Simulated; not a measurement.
The system is Pd.

```
Pd
1.0
     0.00000    1.94650    1.94650
     1.94650    0.00000    1.94650
     1.94650    1.94650    0.00000
Pd
1
Direct
  0.00000 0.00000 0.00000
```

Base run:

| Item | Value |
| --- | --- |
| Program | unnamed code |
| Functional | PBEsol |
| Potentials or basis | all-electron LAPW, non-relativistic |
| Cutoff | 267 eV |
| Density cutoff | 1067 eV |
| Basis error allowed | 0.001 eV/atom |
| k mesh | 12 × 12 × 12 |
| Occupations | fermi-dirac, width 0.05 eV |
| Spin | no spin polarisation |

Its results: pressure 6.8 GPa.

**Question.** After a change of settings the same cell gave: pressure -2.9 GPa. Which change was it?
A. functional from PBEsol to r2SCAN; potentials or basis from all-electron LAPW, non-relativistic to all-electron LAPW, scalar-relativistic
B. functional from PBEsol to revPBE; potentials or basis from all-electron LAPW, non-relativistic to all-electron LAPW, scalar-relativistic
C. functional from PBEsol to LDA; potentials or basis from all-electron LAPW, non-relativistic to all-electron LAPW, scalar-relativistic
D. potentials or basis from all-electron LAPW, non-relativistic to all-electron LAPW, inner shells corrected to Dirac's equation

**Answer.** D.

Caveats: relativity is left out, which matters for the heavier elements (some runs).

Not every run made on this cell is shown here.

Wall-clock times: PBEsol band structure (4 runs), 3.7 to 8.5 s each; revPBE band structure, 7.5 s; LDA band structure, 8 s; PBE band structure, 8.5 s; r2SCAN band structure, 11 s. They ran on one thread of Arm Neoverse V1 or Arm Neoverse V2. This isn't a like-for-like benchmark. The hosts were shared with other jobs. The program was a development build.
